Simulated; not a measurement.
Input and command of a calculation (plane waves; scalar-relativistic PAW potentials unless the input names others):

```yaml
crystal:
  lattice:
    - [-2.2199268317, 2.2199268317, 5.042779637]
    - [2.2199268317, -2.2199268317, 5.042779637]
    - [2.2199268317, 2.2199268317, -5.042779637]
  atoms:
    - { symbol: Ba, position: [0.6010171059, 0.6010171059, 0.0] }
    - { symbol: Si, position: [0.9943464747, 0.9943464747, 0.0] }
    - { symbol: Si, position: [0.3571510963, 0.8571510963, 0.5] }
    - { symbol: Si, position: [0.8571510963, 0.3571510963, 0.5] }
    - { symbol: Pt, position: [0.2491332368, 0.2491332368, 0.0] }
basis:
  ecutwfc: 420
kpoints:
  mp_grid: { grid: [12, 12, 12] }
hamiltonian:
  xc: pbe
scf:
  occupations: { method: fermi_dirac, width: 1.0 }
  max_iter: 100
output:
  forces: true
  eigenvalues: true
  stress: true
```

```bash
dft run input.yaml --threads 2 --pin off --max-ram 5120MiB --backend cpu --events-out ev --progress --plain --runs-dir out
```

Abridged log:
```
Basis set: ecut = 420 eV, 1961 PW (Γ), exchange–correlation on 80×80×80 points (8 copies of the dense FFT grid, shifted against one another)
Bands: 39, of which v1, the nominal top of the filled ones, is band 20 counted from 1 (19 counted from 0)
Symmetry: 8 space group operations
k-points: 163 of 1728 (time reversal used)
SCF iter   1: F=—  HF=-20386.451352 eV  |F-HF|=—  |Δ(HF+E_count)|=         —  Δρ=8.56e-3  dr2=1.93e-1  ethr=1.77e-3  ⟨swp⟩=8.7  Hψ=35056  notcnv=0
SCF iter   2: F=—  HF=-20386.428646 eV  |F-HF|=—  |Δ(HF+E_count)|=   2.27e-2  Δρ=5.47e-3  dr2=8.66e-2  ethr=4.83e-4  ⟨swp⟩=1.1  Hψ=7676  notcnv=0
SCF iter   3: F=—  HF=-20386.410274 eV  |F-HF|=—  |Δ(HF+E_count)|=   1.84e-2  Δρ=1.05e-3  dr2=9.65e-4  ethr=2.16e-4  ⟨swp⟩=2.5  Hψ=12461  notcnv=0
SCF iter   4: F=—  HF=-20386.410102 eV  |F-HF|=—  |Δ(HF+E_count)|=   1.72e-4  Δρ=3.13e-4  dr2=2.48e-4  ethr=2.41e-6  ⟨swp⟩=2.1  Hψ=11921  notcnv=0
SCF iter   5: F=—  HF=-20386.410059 eV  |F-HF|=—  |Δ(HF+E_count)|=   4.30e-5  Δρ=8.48e-5  dr2=8.90e-6  ethr=6.21e-7  ⟨swp⟩=2.6  Hψ=12457  notcnv=0
SCF iter   6: F=—  HF=-20386.410070 eV  |F-HF|=—  |Δ(HF+E_count)|=   1.15e-5  Δρ=1.46e-5  dr2=2.68e-7  ethr=2.23e-8  ⟨swp⟩=2.2  Hψ=12009  notcnv=0
SCF iter   7: F=-20386.410070 eV  HF=-20386.410070 eV  |F-HF|=2.11e-9  |Δ(HF+E_count)|=   3.06e-8  Δρ=3.23e-6  dr2=1.39e-8  ethr=2.50e-10  ⟨swp⟩=5.9  Hψ=21366  notcnv=0
SCF 1 converged in 7 iterations: F = -20386.410070 eV  dr2 = 1.39e-8
SCF converged after 7 iterations
Free energy (F): -20386.410070 eV
Harris-Foulkes:  -20386.410070 eV  (|F-HF|=2.11e-9)
Internal energy: -20378.907749 eV  (E = F + TS)
E sigma→0 (E₀):  -20382.658910 eV
Entropy (-TS):   -7.502321 eV (-1500.464 meV/atom)
Fermi energy:    11.803426 eV
--- Forces (eV/Å), atoms counted from 1 ---
  atom   1  Ba     0.00000000     0.00000000     0.15790838
  atom   2  Si     0.00000000     0.00000000    -0.30009296
  atom   3  Si     0.00000000     0.00000000     0.19662777
  atom   4  Si     0.00000000     0.00000000     0.19662777
  atom   5  Pt     0.00000000     0.00000000    -0.25108875
--- Stress (GPa, compression-positive) ---
        5.811718       0.000000       0.000000
        0.000000       5.811718       0.000000
        0.000000       0.000000       4.046990
  P = ⅓ Tr σ = 5.2235 GPa (52.235 kbar)
```

Question: What is wrong with this input?

Answer: The fault is a smearing of electronvolts (scf.occupations: {"method": "gaussian", "width": 0.1} → {"method": "fermi_dirac", "width": 1.0}, the first being the value of the sound run). Setting it back cures it. The run converged all the same, with an energy at zero smearing 88.96 meV/atom above the reference's, pressure 5.22 GPa, largest force 0.300 eV/Å, no gap on the mesh, so convergence alone doesn't show that an input is right. A reference run from the same start on usual settings converged with pressure 0.00 GPa, largest force 0.001 eV/Å, no gap on the mesh.

It took 27 s on 2 threads of Arm Neoverse V2, on a shared host, peak memory 0.74 GiB.